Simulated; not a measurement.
## Ga: the effect of functional

The system is Ga.

```
Ga
1.0
     1.46908   -4.11849    0.00000
     1.46908    4.11849    0.00000
     0.00000    0.00000    3.21172
Ga
2
Direct
  0.13300 0.86700 0.75000
  0.86700 0.13300 0.25000
```

This isn't the form of Ga at room conditions, which is orthorhombic.

The cell isn't the ideal one: volume scaled by 1.04.

Alike in all runs:

| Item | Value |
| --- | --- |
| Program | unnamed code |
| Task | single point |
| Potentials or basis | all-electron LAPW, scalar-relativistic |
| Basis error allowed | 0.001 eV/atom |
| k mesh | 10 × 10 × 8 |
| Occupations | fermi-dirac, width 0.05 eV |
| Spin | no spin polarisation |

**Question.** One run gave: pressure -3.6 GPa; largest force 0.23 eV/Å. Which functional did it use?
A. PBEsol
B. LDA
C. r2SCAN

**Answer.** C.

| functional | cutoff | pressure (GPa) | largest force (eV/Å) |
| --- | --- | --- | --- |
| LDA | 250 eV (chosen from the basis error) | -5.6 | 0.18 |
| PBEsol | 249 eV (chosen from the basis error) | -3.9 | 0.19 |
| r2SCAN | 249 eV (chosen from the basis error) | -3.6 | 0.23 |

Runs at the PBE level aren't shown here.

Wall times with 2 atoms in the input: LDA single point, 23 s; PBEsol single point, 33 s; r2SCAN single point, 39 s. They ran on one thread of AMD EPYC 7R43 (Zen 3). This isn't a like-for-like benchmark. The hosts were shared with other jobs. The program was a development build.
